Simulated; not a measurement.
Geometry optimisation: input, command and trajectory.

```yaml
crystal:
  lattice:
    - [5.3027028554, 0.0, 0.0]
    - [-2.6513514277, 4.5922753815, 0.0]
    - [0.0, 0.0, 6.6133594293]
  atoms:
    - { symbol: "Y", position: [0.3333333333, 0.6666666667, 0.75] }
    - { symbol: "Y", position: [0.6666666667, 0.3333333333, 0.25] }
    - { symbol: "Y", position: [0.0, 0.0, 0.0] }
    - { symbol: "Y", position: [0.0, 0.0, 0.5] }
    - { symbol: In, position: [0.3333333333, 0.6666666667, 0.25] }
    - { symbol: In, position: [0.6666666667, 0.3333333333, 0.75] }
basis:
  ecutwfc: 420
kpoints:
  mp_grid: { grid: [12, 12, 6] }
hamiltonian:
  xc: pbe
scf:
  occupations: { method: gaussian, width: 0.1 }
output:
  forces: true
  stress: true
  eigenvalues: true
relax:
  adjacent_minimum: "off"
  f_tol: 0.01
  max_steps: 30
  cell: { stress_tol: 0.1, fix: [volume] }
```

```bash
dft run input.yaml --threads 1 --pin off --max-ram 2560MiB --backend cpu --events-out ev --progress --plain --runs-dir out
```

Level of theory: DFT PBE, scalar-relativistic, plane waves, PAW.

The volume is held at 0.94 times that of the relaxed cell.

Of 3 frames 3 are shown, positions in Å and forces in eV/Å; the SCF threshold varies from step to step. Steps run on the plane waves of an earlier cell, with a Pulay correction in the pressure. The basis is chosen afresh for the last frame, the zero of the energies, and at times for earlier ones too; energy and pressure step there, also at an unchanged geometry.

```xyz
6
Lattice="5.3027 0.0000 0.0000 -2.6514 4.5923 0.0000 0.0000 0.0000 6.6134" Properties=species:S:1:pos:R:3:forces:R:3 pbc="T T T" step=1 free_energy_over_end_meV_per_atom=0.02 pressure_GPa=3.72
Y     0.0000    3.0615    4.9600    0.0000    0.0000    0.0000
Y     2.6514    1.5308    1.6533    0.0000    0.0000    0.0000
Y     0.0000    0.0000    0.0000    0.0000    0.0000    0.0000
Y     0.0000    0.0000    3.3067    0.0000    0.0000    0.0000
In    0.0000    3.0615    1.6533    0.0000    0.0000    0.0000
In    2.6514    1.5308    4.9600    0.0000    0.0000    0.0000
6
Lattice="5.3076 0.0000 0.0000 -2.6538 4.5965 0.0000 0.0000 0.0000 6.6012" Properties=species:S:1:pos:R:3:forces:R:3 pbc="T T T" step=2 free_energy_over_end_meV_per_atom=0.00 pressure_GPa=3.71
Y     0.0000    3.0643    4.9509    0.0000    0.0000    0.0000
Y     2.6538    1.5322    1.6503    0.0000    0.0000    0.0000
Y     0.0000    0.0000    0.0000    0.0000    0.0000    0.0000
Y     0.0000    0.0000    3.3006    0.0000    0.0000    0.0000
In    0.0000    3.0643    1.6503    0.0000    0.0000    0.0000
In    2.6538    1.5322    4.9509    0.0000    0.0000    0.0000
6
Lattice="5.3076 0.0000 0.0000 -2.6538 4.5965 0.0000 0.0000 0.0000 6.6012" Properties=species:S:1:pos:R:3:forces:R:3 pbc="T T T" step=3 free_energy_over_end_meV_per_atom=0.00 pressure_GPa=3.71
Y     0.0000    3.0643    4.9509    0.0000    0.0000    0.0000
Y     2.6538    1.5322    1.6503    0.0000    0.0000    0.0000
Y     0.0000    0.0000    0.0000    0.0000    0.0000    0.0000
Y     0.0000    0.0000    3.3006    0.0000    0.0000    0.0000
In    0.0000    3.0643    1.6503    0.0000    0.0000    0.0000
In    2.6538    1.5322    4.9509    0.0000    0.0000    0.0000
```

Time: 64 s on 1 thread of Intel(R) Xeon(R) Platinum 8375C CPU @ 2.90GHz (Ice Lake), on a shared host, peak memory 0.7 GiB.